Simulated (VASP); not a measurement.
Runs of VASP 6.6.1 on InTe. Symmetry: Fm-3m, No. 225, cubic system. Conventional cell: a = 6.160 Å, b = 6.160 Å, c = 6.160 Å, α = 90.00°, β = 90.00°, γ = 90.00°. Te (site symmetry m-3m) has 6 In at 3.08 Å as nearest neighbours. In (site symmetry m-3m) is surrounded by 6 Te at 3.08 Å. 

| task | level | potentials or basis | cell | k mesh | cutoff (eV) | smearing | cutoff of the response function | frequency points | mesh quality | gap on the mesh (eV) | pressure (GPa) | relaxed volume (Å³/atom) |
| --- | --- | --- | --- | --- | --- | --- | --- | --- | --- | --- | --- | --- |
| relaxation of cell and atoms | PBEsol+D4 | VASP PAW PBE potentials, release 64 (Te, In_d) | relaxed | 8 × 8 × 8 | 600 | fermi-dirac 0.05 eV | - | - | not flagged | none | 0.0 | 28.58 |
| relaxation of cell and atoms | revPBE+D4 | VASP PAW PBE potentials, release 64 (Te, In_d) | relaxed | 8 × 8 × 8 | 600 | fermi-dirac 0.05 eV | - | - | not flagged | none | 0.0 | 29.57 |
| relaxation of cell and atoms | PBEsol+rVV10 | VASP PAW PBE potentials, release 64 (Te, In_d) | relaxed | 8 × 8 × 8 | 600 | fermi-dirac 0.05 eV | - | - | not flagged | none | 0.0 | (b) |
| relaxation of cell and atoms | revPBE+D3 | VASP PAW PBE potentials, release 64 (Te, In_d) | relaxed | 8 × 8 × 8 | 600 | fermi-dirac 0.05 eV | - | - | not flagged | none | 0.0 | 30.74 |
| relaxation of cell and atoms | revPBE+D3(BJ) | VASP PAW PBE potentials, release 64 (Te, In_d) | relaxed | 8 × 8 × 8 | 600 | fermi-dirac 0.05 eV | - | - | not flagged | none | 0.0 | - |
| relaxation of cell and atoms | RPBE+D3(BJ) | VASP PAW PBE potentials, release 64 (Te, In_d) | relaxed | 8 × 8 × 8 | 600 | fermi-dirac 0.05 eV | - | - | not flagged | none | 0.0 | 23.98 |
| single point | PBE | VASP PAW PBE potentials, release 64 (Te_GW, In_d_GW) | as given | 3 × 3 × 3 | 400 | gaussian 0.02 eV | - | - | coarse | none | (a) | - |
| relaxation of cell and atoms | RPBE+D3 | VASP PAW PBE potentials, release 64 (Te, In_d) | relaxed | 8 × 8 × 8 | 600 | fermi-dirac 0.05 eV | - | - | not flagged | none | 0.0 | (c) |
| single point | PBE | VASP PAW PBE potentials, release 64 (Te, In_d) | as given | 8 × 8 × 8 | 520 | gaussian 0.028 eV | - | - | not flagged | none | 3.0 | - |
| relaxation of cell and atoms | RPBE+D4 | VASP PAW PBE potentials, release 64 (Te, In_d) | relaxed | 8 × 8 × 8 | 600 | fermi-dirac 0.05 eV | - | - | not flagged | none | 0.0 | 29.38 |

Alike in all rows: no spin polarisation.

Question: Fill in the values left out.

Answer: (a) 2.7; (b) 29.12; (c) 31.20.

Caveats: some runs use coarse meshes; the PAW data sets were made with another functional, which shifts forces and pressure a little (some runs); pairwise dispersion overbinds metals, which lowers pressure and volume (some runs); the relaxation stopped at its first step, so nothing moved (some runs); the volume moved by over 15 % at a fixed basis, so the end points are rough (some runs); the volume moved by -18 % from the deposited cell, more than functionals usually miss (some runs).

A k mesh can miss the band edges, and the runs leave out spin-orbit coupling on In, Te.

A gap of «none» marks a metal or a gap under the smearing width.

Time and hardware: 10 timed runs behind this (inputs of 2 atoms) took 3.7 s to 1.7 min of wall time each (median 49 s), on one MPI rank of AMD EPYC 9R45 (Zen 5) or Intel Xeon 6975P-C (Granite Rapids). Of these: PBE single point (2 runs), 3.7 to 16 s each; revPBE+D3(BJ) cell relaxation, 16 s; revPBE+D4 cell relaxation, 48 s; RPBE+D3 cell relaxation, 51 s; revPBE+D3 cell relaxation, 69 s; RPBE+D4 cell relaxation, 74 s. Launch command: `mpirun -np 1 vasp_std > vasp.out`. The times give a sense of scale, and aren't a controlled comparison. The hosts were shared, so the times are rough.
